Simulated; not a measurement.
Runs of the program on Mn3SnN. It takes space group Pm-3m (No. 221, cubic). The conventional cell has a = 4.060 Å, b = 4.060 Å, c = 4.060 Å, α = 90.00°, β = 90.00°, γ = 90.00°. Around Sn (site symmetry m-3m) lie 12 Mn at 2.87 Å. Mn (site symmetry 4/mmm) has 2 N at 2.03 Å as nearest neighbours. N (site symmetry m-3m) has 6 Mn at 2.03 Å as nearest neighbours.

```csv
level,gap on the mesh (eV),pressure (GPa),moment (μB),relaxed volume (Å³/atom)
PBEsol,none,0.0,(c),11.12
PBEsol+D3(BJ)-ATM,none,0.0,(a),(b)
PBEsol+D4,none,0.0,2.34,10.97
PBEsol+D3(BJ),none,0.0,2.29,10.89
```

Alike in all rows: task relaxation of cell and atoms; potentials or basis built-in PAW; spin collinear, ferromagnetic start; cell relaxed; k mesh 7 × 7 × 7; cutoff (eV) 420; smearing fermi-dirac 0.05 eV.

Fill in the values left out.

(a) 2.32; (b) 10.93; (c) 2.44.

Caveats: the volume moved by over 15 %; the plane-wave basis is chosen anew once the cell has moved, so the energies of steps on either side of that aren't comparable; only a ferromagnetic start was run, and an antiferromagnetic order may lie lower in energy; the PAW data sets come from PBE, with cores solved anew for the run's functional, which leaves a small shift of forces and pressure; pairwise dispersion overbinds metals, which lowers pressure and volume (some runs).

A k mesh can miss the band edges, and the runs leave out spin-orbit coupling on Sn.

A gap of «none» marks a metal or a gap under the smearing width.

Timing: 4 timed runs behind this (inputs of 5 atoms) took 40 to 43 s of wall time each, on 2 threads of Arm Neoverse V2. Of these: PBEsol+D3(BJ) cell relaxation, 40 s; PBEsol+D4 cell relaxation, 41 s; PBEsol cell relaxation, 42 s. Launch command: `dft run input.yaml --threads 2 --pin off --max-ram 5632MiB --backend cpu --events-out ev --progress --plain --runs-dir out`. This isn't a like-for-like benchmark. The hosts were shared, and the program was a development build.
